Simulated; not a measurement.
## Response of NaHF2 to small distortions

```xyz
4
Lattice="1.7284 0.9979 4.6389 -1.7284 0.9979 4.6389 0.0000 -1.9958 4.6389" Properties=species:S:1:pos:R:3 pbc="T T T"
Na    0.0000    0.0000    0.0000
H     0.0000    0.0000    6.9583
F     0.0000    0.0000    5.7058
F     0.0000    0.0000    8.2108
```

Atom numbers follow the list: Na1, H2, F3, F4.

Conventional cell: a = 3.457 Å, b = 3.457 Å, c = 13.917 Å, α = 90.00°, β = 90.00°, γ = 120.00°. Na (atom 1) is surrounded by 6 F at 2.26 Å. Around H (atom 2) lie 2 F at 1.25 Å. F (atom 3) has 1 H at 1.25 Å as nearest neighbours.

The geometry is COD entry 1010284, unchecked; take it as a test cell. It is an old determination, and later ones may differ.

These are results of DFT, LDA, all-electron LAPW, scalar-relativistic, not measurements.

Numerical set-up: a Γ-centred 10×10×10 k mesh, Fermi–Dirac smearing of 0.02 eV, basis error target 1 meV/atom, no spin polarisation.

The unchanged cell is at -6.98 GPa.

Semilocal functionals give too small gaps.

x, y and z are the Cartesian axes of the cell as listed; fractional coordinates follow a strain, and an engineering shear is twice the off-diagonal strain component.

Q: One change gave: energy change under 1 meV/atom; stress change (xx, yy, zz, yz, xz, xy) 0.16, -0.14, 0.00, -0.55, -0.40, -0.18 GPa, compression positive; change of the force on F4 (-0.003, 0.017, -0.004) eV/Å; gap on the k mesh 6.35 → 6.32 eV. Which change was it?
A. equal xy, yz and zx engineering shear strains of +1 %
B. equal xy, yz and zx engineering shear strains of +2 %
C. equal xy, yz and zx engineering shear strains of -2 %
D. equal xy, yz and zx engineering shear strains of -1 %

A: B. For equal xy, yz and zx engineering shear strains of -2 %: energy change under 1 meV/atom; stress change (xx, yy, zz, yz, xz, xy) -0.16, 0.18, 0.00, 0.56, 0.40, 0.17 GPa, compression positive; change of the force on F3 (-0.002, 0.020, 0.004) eV/Å; gap on the k mesh 6.35 → 6.32 eV. For equal xy, yz and zx engineering shear strains of -1 %: energy change under 1 meV/atom; stress change (xx, yy, zz, yz, xz, xy) -0.08, 0.09, 0.00, 0.28, 0.20, 0.09 GPa, compression positive; gap on the k mesh 6.35 → 6.33 eV. For equal xy, yz and zx engineering shear strains of +1 %: energy change under 1 meV/atom; stress change (xx, yy, zz, yz, xz, xy) 0.08, -0.08, 0.00, -0.28, -0.20, -0.09 GPa, compression positive; gap on the k mesh 6.35 → 6.33 eV.

Run times: 5 timed runs behind this (inputs of 4 atoms) took 1.8 to 3.7 min of wall time each (median 3.6 min), on one thread of Arm Neoverse V1 or Arm Neoverse V2. Launch command: `dft run input.yaml --threads 1 --pin off --max-ram 4096MiB --backend cpu --events-out ev --progress --plain --runs-dir out`. The hosts were shared with other jobs. The program was a development build.
